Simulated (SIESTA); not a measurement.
The system is Cu.

```xyz
1
Lattice="0.0000 1.8075 1.8075 1.8075 0.0000 1.8075 1.8075 1.8075 0.0000" Properties=species:S:1:pos:R:3 pbc="T T T"
Cu    0.0000    0.0000    0.0000
```

Base run:

| Item | Value |
| --- | --- |
| Program | SIESTA 5.4.2 |
| Functional | PBE-libxc |
| Potentials or basis | PseudoDojo 0.4 standard (PBE files) |
| Basis | DZP (energy shift 0.002 Ry) |
| Grid cutoff | 800 Ry |
| Energy shift | 0.002 Ry |
| k mesh | 13 × 13 × 13 |
| Occupations | fermi-dirac, width 0.05 eV |
| Spin | no spin polarisation |

Its results: band gap on the k mesh none (metal or under the smearing width); pressure 0.8 GPa.

Problem. The run is repeated on the same cell with these changes: functional from PBE-libxc to vdW-DF2. What comes out?

Solution. Band gap on the k mesh none (metal or under the smearing width); pressure 13.3 GPa.

Caveats: semicore shells carry a single zeta, which can move pressures by several GPa and volumes by a few percent; the basis of atomic orbitals isn't converged, which shifts pressures, moduli and gaps; the potentials were made for another functional, which shifts forces and pressure (some runs); the run breaks the cell's symmetry a little (some runs).

Not every run made on this cell is shown here.

Wall times: PBE-libxc band structure, 26 s on one thread of Arm Neoverse V1; vdW-DF2 band structure, 29 s on one thread of Arm Neoverse V2. The times give a sense of scale, and aren't a controlled comparison. The hosts were shared with other jobs, which can slow a run.
